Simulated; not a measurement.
SbO$_{2}$: vacancy hop by nudged elastic band

input.yaml:

```yaml
crystal:
  lattice:
    - [-4.0e-07, 9.731598, -1.0e-07]
    - [6.0666501, -2.43289925, 3.0e-08]
    - [1.362065, 0.0, -5.244067]
  atoms:
    - { symbol: Sb, position: [0.24925587, 0.50121761, 0.00089149] }
    - { symbol: Sb, position: [0.00299118, 0.50745374, 0.50252327] }
    - { symbol: Sb, position: [0.14419271, 0.00149454, 0.7495387] }
    - { symbol: Sb, position: [0.35582788, -0.00286631, 0.2510787] }
    - { symbol: O, position: [0.12053819, 0.37809313, 0.32667688] }
    - { symbol: O, position: [0.43207894, 0.62085697, 0.17130269] }
    - { symbol: O, position: [0.07086454, 0.37799735, 0.82372797] }
    - { symbol: O, position: [0.25381635, 0.18855179, 0.03324292] }
    - { symbol: O, position: [0.15776461, 0.80973492, 0.46379829] }
    - { symbol: O, position: [0.24699995, 0.81004537, 0.96768169] }
    - { symbol: O, position: [0.33518932, 0.18942337, 0.5390324] }
    - { symbol: Sb, position: [0.74716823, 0.49871677, 0.00139804] }
    - { symbol: Sb, position: [0.50053917, 0.5062029, 0.50147108] }
    - { symbol: Sb, position: [0.64457894, -0.00050635, 0.74984189] }
    - { symbol: Sb, position: [0.85701779, 0.0029874, 0.24442] }
    - { symbol: O, position: [0.62572759, 0.38489777, 0.32447602] }
    - { symbol: O, position: [0.93129798, 0.61603968, 0.1724028] }
    - { symbol: O, position: [0.88129839, 0.61415613, 0.67972226] }
    - { symbol: O, position: [0.56848311, 0.3793761, 0.82359982] }
    - { symbol: O, position: [0.748851, 0.18754074, 0.03897135] }
    - { symbol: O, position: [0.66312798, 0.80800468, 0.46555806] }
    - { symbol: O, position: [0.74645156, 0.80789517, 0.97075052] }
    - { symbol: O, position: [0.83941707, 0.1871781, 0.53246032] }
kpoints:
  mp_grid: { grid: [2, 3, 3] }
magnetization:
  spin_polarized: false
scf:
  occupations: { method: gaussian, width: 0.1 }
hamiltonian:
  pseudopotentials: { kind: paw }
  xc: pbe
basis:
  ecutwfc: 420
neb:
  images: 5
  relax_end_points: true
  climbing: true
  f_tol: 0.1
  max_iterations: 40
  order_check: false
  final_atoms:
    - { symbol: Sb, position: [0.24925587, 0.50121761, 0.00089149] }
    - { symbol: Sb, position: [0.00299118, 0.50745374, 0.50252327] }
    - { symbol: Sb, position: [0.14419271, 0.00149454, 0.7495387] }
    - { symbol: Sb, position: [0.35582788, -0.00286631, 0.2510787] }
    - { symbol: O, position: [0.12053819, 0.37809313, 0.32667688] }
    - { symbol: O, position: [0.43207894, 0.62085697, 0.17130269] }
    - { symbol: O, position: [0.07086454, 0.37799735, 0.82372797] }
    - { symbol: O, position: [0.25381635, 0.18855179, 0.03324292] }
    - { symbol: O, position: [0.15776461, 0.80973492, 0.46379829] }
    - { symbol: O, position: [0.24699995, 0.81004537, 0.96768169] }
    - { symbol: O, position: [0.37751799, 0.61556025, 0.67370372] }
    - { symbol: Sb, position: [0.74716823, 0.49871677, 0.00139804] }
    - { symbol: Sb, position: [0.50053917, 0.5062029, 0.50147108] }
    - { symbol: Sb, position: [0.64457894, -0.00050635, 0.74984189] }
    - { symbol: Sb, position: [0.85701779, 0.0029874, 0.24442] }
    - { symbol: O, position: [0.62572759, 0.38489777, 0.32447602] }
    - { symbol: O, position: [0.93129798, 0.61603968, 0.1724028] }
    - { symbol: O, position: [0.88129839, 0.61415613, 0.67972226] }
    - { symbol: O, position: [0.56848311, 0.3793761, 0.82359982] }
    - { symbol: O, position: [0.748851, 0.18754074, 0.03897135] }
    - { symbol: O, position: [0.66312798, 0.80800468, 0.46555806] }
    - { symbol: O, position: [0.74645156, 0.80789517, 0.97075052] }
    - { symbol: O, position: [0.83941707, 0.1871781, 0.53246032] }
```

Run with:

```bash
dft run input.yaml --threads 4 --pin off --max-ram 8192MiB --backend cpu --events-out ev --progress --plain --runs-dir out
```

Origin of the cell: a database entry, scaled a little.

The cell is 2×1×1 cells of SbO2 with one O taken out; atom 11 (O) hops into the empty site, 2.92 Å away before the end points are relaxed. All atoms were shaken by about 0.02 Å first.

Output (shortened):

```
Warning: neb: disabling space-group detection — the band's intermediate images generally break the endpoint symmetry, so no spatial operation reduces the k-mesh or symmetrises the density, ex […]
Pseudopotentials: kind: paw
Pseudopotential: Sb, paw, valence charge 15, recommended cutoff 420 eV (normal), Sb.paw
Pseudopotential: O, paw, valence charge 6, recommended cutoff 420 eV (normal), O.paw
Functional definition: PBE
  exchange = pbe_x(kappa = kappa, mu = beta*pi^2/3)
  correlation = pbe_c(beta = beta)
parallel-image band execution: 4 concurrent image workers
NEB image 0
Crystal: 23 atoms, lattice volume = 309.600 Å³
Basis set: ecut = 420 eV, 6053 PW (Γ), exchange–correlation on 144×90×80 points (8 copies of the dense FFT grid, shifted against one another)
Bands: 128, of which v1, the nominal top of the filled ones, is band 105 counted from 1 (104 counted from 0)
[… 6 lines left out …]
Initial density: superposition of atomic densities (neutral atoms: chi_scale 0, normalization atom), corrected by the library's trained network
Functional: x = pbe(κ = 0.804, μ = 0.219515), c = pbe(β = 0.066725)
SCF iter   1: F=—  HF=-60378.125429 eV  Δρ=3.17e-3  dr2=2.71e-2  defer=45
SCF iter   2: F=—  HF=-60378.119998 eV  Δρ=1.67e-3  dr2=6.35e-3  defer=51
SCF iter   3: F=—  HF=-60378.120490 eV  Δρ=7.98e-4  dr2=1.82e-3  defer=51
[… 3 lines left out …]
SCF iter   7: F=—  HF=-60378.120812 eV  Δρ=1.93e-5  dr2=8.77e-7  defer=51
SCF iter   8: F=—  HF=-60378.120812 eV  Δρ=1.44e-5  dr2=6.08e-7  defer=51
SCF iter   9: F=-60378.120812 eV  HF=-60378.120812 eV  Δρ=2.65e-6  dr2=1.70e-8
NEB iter   1: max|band force component| = 1.524e2 eV/Å  barrier→ = 36.9705 eV  barrier← = 36.6793 eV  Δτ_max = 0.2000 Å  (78 SCF iters)
NEB iter   2: max|band force component| = 3.657e1 eV/Å  barrier→ = 10.4265 eV  barrier← = 10.1354 eV  Δτ_max = 0.1968 Å  (55 SCF iters)
NEB iter   3: max|band force component| = 1.890e1 eV/Å  barrier→ = 5.5658 eV  barrier← = 5.2747 eV  Δτ_max = 0.1962 Å  (53 SCF iters)
NEB iter   4: max|band force component| = 8.561e0 eV/Å  barrier→ = 3.4065 eV  barrier← = 3.1154 eV  Δτ_max = 0.1365 Å  (50 SCF iters)
NEB iter   5: max|band force component| = 4.297e0 eV/Å  barrier→ = 2.5074 eV  barrier← = 2.2163 eV  Δτ_max = 0.1396 Å  (49 SCF iters)
NEB iter   6: max|band force component| = 1.615e0 eV/Å  barrier→ = 2.1710 eV  barrier← = 1.8799 eV  Δτ_max = 0.0988 Å  (45 SCF iters)
NEB iter   7: max|band force component| = 1.389e0 eV/Å  barrier→ = 2.0280 eV  barrier← = 1.7369 eV  Δτ_max = 0.1893 Å  (45 SCF iters)
NEB iter   8: max|band force component| = 1.855e0 eV/Å  barrier→ = 3.0583 eV  barrier← = 2.7672 eV  Δτ_max = 0.1012 Å  (48 SCF iters)
NEB iter   9: max|band force component| = 8.389e-1 eV/Å  barrier→ = 2.0204 eV  barrier← = 1.7293 eV  Δτ_max = 0.1020 Å  (44 SCF iters)
NEB iter  10: max|band force component| = 1.098e0 eV/Å  barrier→ = 1.8920 eV  barrier← = 1.6009 eV  CI = image 4  Δτ_max = 0.1990 Å  (42 SCF iters)
NEB iter  11: max|band force component| = 7.677e-1 eV/Å  barrier→ = 2.1749 eV  barrier← = 1.8838 eV  CI = image 4  Δτ_max = 0.1862 Å  (44 SCF iters)
NEB iter  12: max|band force component| = 8.129e-1 eV/Å  barrier→ = 2.1522 eV  barrier← = 1.8611 eV  CI = image 4  Δτ_max = 0.1000 Å  (45 SCF iters)
NEB iter  13: max|band force component| = 3.354e-1 eV/Å  barrier→ = 2.1153 eV  barrier← = 1.8242 eV  CI = image 4  Δτ_max = 0.0986 Å  (42 SCF iters)
NEB iter  14: max|band force component| = 1.529e-1 eV/Å  barrier→ = 2.0834 eV  barrier← = 1.7923 eV  CI = image 4  Δτ_max = 0.0669 Å  (40 SCF iters)
NEB iter  15: max|band force component| = 2.002e-1 eV/Å  barrier→ = 2.0731 eV  barrier← = 1.7820 eV  CI = image 4  Δτ_max = 0.0337 Å  (38 SCF iters)
NEB iter  16: max|band force component| = 1.300e-1 eV/Å  barrier→ = 2.0699 eV  barrier← = 1.7788 eV  CI = image 4  Δτ_max = 0.0132 Å  (37 SCF iters)
NEB iter  17: max|band force component| = 5.865e-2 eV/Å  barrier→ = 2.0680 eV  barrier← = 1.7769 eV  CI = image 4  Δτ_max = 0.0000 Å  (31 SCF iters)
--- NEB band (7 images, 17 band iterations, 786 SCF iterations, 215 more in tests of the images' electronic states and relaxations of end points) ---
  forward barrier  = 2.068003 eV
  backward barrier = 1.776894 eV
  lagrangian_above_aufbau_ev (what the smearing adds, to first order; not taken off the barriers): saddle image -0.000198 eV, end points -0.000000 and -0.000000 eV
  climbing image's point = of an order that was not read
  energies are F+E_penalty+E_count in eV, relative to image 0
  image     s (Å)  Δ vs image 0  max|band force component| (eV/Å)
      0    0.0000      0.000000                                 —
      1    0.7922      0.052701                          4.501e-3
      2    1.5845      0.364235                          1.818e-2
      3    2.3773      1.158584                          3.042e-2
  *   4    3.1704      2.068003                          5.865e-2
      5    4.1016      1.061482                          3.265e-2
      6    5.0330      0.291110                                 —
```

The converged band:

| image | path over all atoms (Å) | ΔF (eV) | O x | y | z (Å) |
| --- | --- | --- | --- | --- | --- |
| 0 | 0.00 | 0.000 | 1.75 | 2.86 | -2.73 |
| 1 | 0.79 | 0.053 | 1.87 | 2.88 | -2.81 |
| 2 | 1.58 | 0.364 | 2.30 | 2.58 | -2.97 |
| 3 | 2.38 | 1.159 | 2.87 | 2.30 | -3.25 |
| 4 | 3.17 | 2.068 | 3.44 | 2.12 | -3.56 |
| 5 | 4.10 | 1.061 | 4.15 | 2.01 | -3.53 |
| 6 | 5.03 | 0.291 | 4.84 | 2.21 | -3.58 |

Highest image (4), forces in eV/Å:

```xyz
23
Lattice="0.000 9.732 0.000 6.067 -2.433 0.000 1.362 0.000 -5.244" Properties=species:S:1:pos:R:3:forces:R:3 pbc="T T T" image=4
Sb    3.057    1.117    0.028    0.012   -0.004   -0.006
Sb    3.712   -1.231   -2.592    0.047   -0.027   -0.004
Sb    1.472    1.292   -4.013    0.057   -0.008    0.021
Sb    0.235    3.493   -1.248    0.024   -0.014   -0.004
O     2.670    0.161   -1.693   -0.020    0.009    0.000
O     4.149    2.637   -0.869   -0.019   -0.014   -0.001
O     3.198   -0.403   -4.358   -0.001   -0.008   -0.003
O     1.084    1.723   -0.583   -0.015    0.018   -0.026
O     5.359   -0.116   -2.549   -0.019    0.008    0.011
O     6.608    0.595   -4.816   -0.019    0.013   -0.005
O     3.443    2.122   -3.557   -0.035   -0.033   -0.016
Sb    3.051    6.179    0.077    0.060    0.014   -0.003
Sb    3.619    3.813   -2.486    0.019    0.056    0.023
Sb    1.033    6.236   -3.972    0.021    0.013   -0.014
Sb    0.350    8.368   -1.346    0.001    0.021    0.004
O     2.756    5.397   -1.709    0.003   -0.012    0.004
O     4.047    7.696   -0.779   -0.015   -0.001   -0.011
O     4.743    7.036   -3.412   -0.015    0.003   -0.001
O     3.431    4.665   -4.339   -0.007   -0.010    0.004
O     1.157    6.893   -0.149   -0.026   -0.009    0.019
O     5.542    4.361   -2.469   -0.029   -0.015    0.002
O     6.239    5.313   -5.069   -0.015    0.007    0.007
O     1.840    7.678   -2.766   -0.009   -0.006   -0.002
```

Barrier of this path: 2.07 eV forwards, 1.78 eV backwards, after 17 band iterations.

Caveats: no spin-orbit coupling, though heavy elements are present; the k mesh is coarse if the cell is a metal; a small cell with a neutral vacancy and no spin, whose shape can make like sites unlike; the cell is held at a rescaled volume, and strain moves barriers; the hop was drawn among near neighbours and need not be the easiest path; few images and a loose tolerance, and neither the top nor the ends were tested for their order.

It ran for 29 min on 4 threads of Arm Neoverse V2 (shared host), peak memory 2.5 GiB, from the program's own first density.
